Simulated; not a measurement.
LiVO₂

Level of theory: DFT, PBE+U (U_eff = 3.2 eV on V 3d), scalar-relativistic, collinear spin; plane waves to 420 eV with PAW datasets, 10×10×10 k-mesh. The datasets are the program's generated set soft_2.

```yaml
crystal:
  lattice:
    - [1.49005, 0.86028, 4.87966]
    - [-1.49005, 0.86028, 4.87966]
    - [0.00000, -1.72057, 4.87966]
  atoms:
    - { symbol: Li, position: [0.00000, 0.00000, 0.00000] }
    - { symbol: V, position: [0.50000, 0.50000, 0.50000] }
    - { symbol: O, position: [0.24290, 0.24290, 0.24290] }
    - { symbol: O, position: [0.75710, 0.75710, 0.75710] }
```

The chain of runs began from a cell as deposited in COD, expanded in volume.

Moments typed, the run going on from the state of an earlier one (μB, in the order of the atoms): 0.0, 1.73, 0.0, 0.0.

The run ends ferromagnetic, with site spin moments V 1.57 μB.

Q: Sketch the imaginary part of the dielectric function for independent particles (no excitons, no local fields), averaged over directions.

A: On a grid of 0.25 eV up to 12 eV it peaks at 7.25 eV with ε2 = 9.6; the gap on the mesh is 1.93 eV, and the smallest direct one, where absorption can begin, 1.97 eV.
(ħω (eV), ε2): (0.00, 0.00), (0.50, 0.00), (1.00, 0.00), (1.50, 0.00), (2.00, 0.93), (2.50, 1.32), (3.00, 0.74), (3.50, 0.17), (4.00, 1.82), (4.50, 2.24), (5.00, 2.55), (5.50, 3.39), (6.00, 3.91), (6.50, 5.06), (7.00, 9.32), (7.50, 7.18), (8.00, 5.42), (8.50, 2.91), (9.00, 2.52), (9.50, 2.56), (10.00, 2.02), (10.50, 1.46), (11.00, 1.64), (11.50, 1.92), (12.00, 1.77)

With a Hubbard U or exact exchange the result depends on the state in which the open shell ends, and a lower one can't be excluded. Site moments are of spin, integrated over atomic spheres. Only parallel moments were tried, so the real magnetic order may be another.

Timing: the PBE+U single point behind this (4 atoms in its input) took 46 s of wall time on 4 threads of Intel Xeon Platinum 8488C (Sapphire Rapids), with a peak memory of 1.8 GiB. The command was `dft run input.yaml --threads 4 --pin off --max-ram 7168MiB --backend cpu --events-out ev --progress --plain --runs-dir out`. The host was shared, and the program was a development build.
